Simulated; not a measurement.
Runs of the program on As. The structure is cubic, space group Pm-3m (No. 221). The conventional cell has a = 2.704 Å, b = 2.704 Å, c = 2.704 Å, α = 90.00°, β = 90.00°, γ = 90.00°. Around As (site symmetry m-3m) lie 6 As at 2.70 Å. This isn't the form of As at room conditions, which is rhombohedral.

| task | level | spin | cell | k mesh | cutoff (eV) | points for each segment of the path | gap on the mesh (eV) | pressure (GPa) | relaxed volume (Å³/atom) |
| --- | --- | --- | --- | --- | --- | --- | --- | --- | --- |
| relaxation of cell and atoms | PBEsol+D4 | off | relaxed | 10 × 10 × 10 | 420 | - | none | 0.0 | (a) |
| relaxation of cell and atoms | RPBE+D3(BJ) | off | relaxed | 10 × 10 × 10 | 420 | - | none | 0.0 | 16.51 |
| band structure | r2SCAN | SOC, no magnetisation | as given | 7 × 7 × 7 | 500 | 14 | none | 0.6 | - |
| relaxation of cell and atoms | PBEsol+D3(BJ) | off | relaxed | 10 × 10 × 10 | 420 | - | none | 0.0 | 18.70 |

Alike in all rows: potentials or basis built-in PAW; smearing fermi-dirac 0.05 eV.

Question: Estimate the missing entries.

Answer: (a) 18.95.

Caveats: the PAW data sets come from PBE, with cores solved anew for the run's functional, which leaves a small shift of forces and pressure; the plane-wave basis is chosen anew once the cell has moved, so the energies of steps on either side of that aren't comparable (some runs); pairwise dispersion overbinds metals, which lowers pressure and volume (some runs); the volume moved by over 15 % (some runs).

A k mesh can miss the band edges, and rows without SOC leave out spin-orbit coupling on As.

A gap of «none» marks a metal or a gap under the smearing width.

Runs at the PBE level aren't shown here.

Wall times: PBEsol+D3(BJ) cell relaxation, 2.4 s; RPBE+D3(BJ) cell relaxation, 2.4 s; PBEsol+D4 cell relaxation, 2.6 s; r2SCAN band structure with spin-orbit coupling, 6.7 s. They ran on 2 threads of Arm Neoverse V2. Launch command: `dft run input.yaml --threads 2 --pin off --max-ram 5632MiB --backend cpu --events-out ev --progress --plain --runs-dir out`. This isn't a like-for-like benchmark. The hosts were shared with other jobs. The program was a development build.
